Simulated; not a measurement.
Crystal: Cs2InAgCl6.

```
Cs In Ag Cl
1.0
     0.00000    5.23450    5.23450
     5.23450    0.00000    5.23450
     5.23450    5.23450    0.00000
Cs In Ag Cl
2 1 1 6
Direct
  0.75000 0.75000 0.75000
  0.25000 0.25000 0.25000
  0.00000 0.00000 0.00000
  0.50000 0.50000 0.50000
  0.76021 0.76021 0.23979
  0.23979 0.23979 0.76021
  0.76021 0.23979 0.76021
  0.23979 0.76021 0.76021
  0.23979 0.76021 0.23979
  0.76021 0.23979 0.23979
```

Base run:

| Quantity | Value |
| --- | --- |
| Program | unnamed code |
| Functional | PBEsol |
| Potentials or basis | built-in PAW |
| Cutoff | 420 eV (not typed: the program's choice for these potentials) |
| k mesh | 4 × 4 × 4 |
| Occupations | fermi-dirac, width 0.05 eV |
| Spin | no spin polarisation |
| Hubbard terms | Ag d U = 6 eV |

Its results: band gap on the k mesh 1.73 eV, direct; pressure -0.1 GPa; largest force 0.172 eV/Å.

Question: After a change of settings the same cell gave: band gap on the k mesh 1.66 eV, direct; pressure -0.1 GPa; largest force 0.191 eV/Å. Which change was it?
A. hubbard terms from Ag d U = 6 eV to Ag d U = 2 eV
B. hubbard terms from Ag d U = 6 eV to none; hubbard projectors from ortho-atomic (the default) to none
C. hubbard terms from Ag d U = 6 eV to Ag d U = 5 eV

Answer: C.

Caveats: spin-orbit coupling is left out, which moves the levels of the heavy elements; the PAW data sets come from PBE, with cores solved anew for the run's functional, which leaves a small shift of forces and pressure.

Wall time of the runs with 10 atoms in the input: PBEsol single point, 3.1 s; PBEsol+U single point (6 runs), 4.3 to 5 s each. They ran on 4 threads of Arm Neoverse V1. Launch command: `dft run input.yaml --threads 4 --pin off --max-ram 11264MiB --backend cpu --events-out ev --progress --plain --runs-dir out`. The times give a sense of scale, and aren't a controlled comparison. The hosts were shared, and the program was a development build.
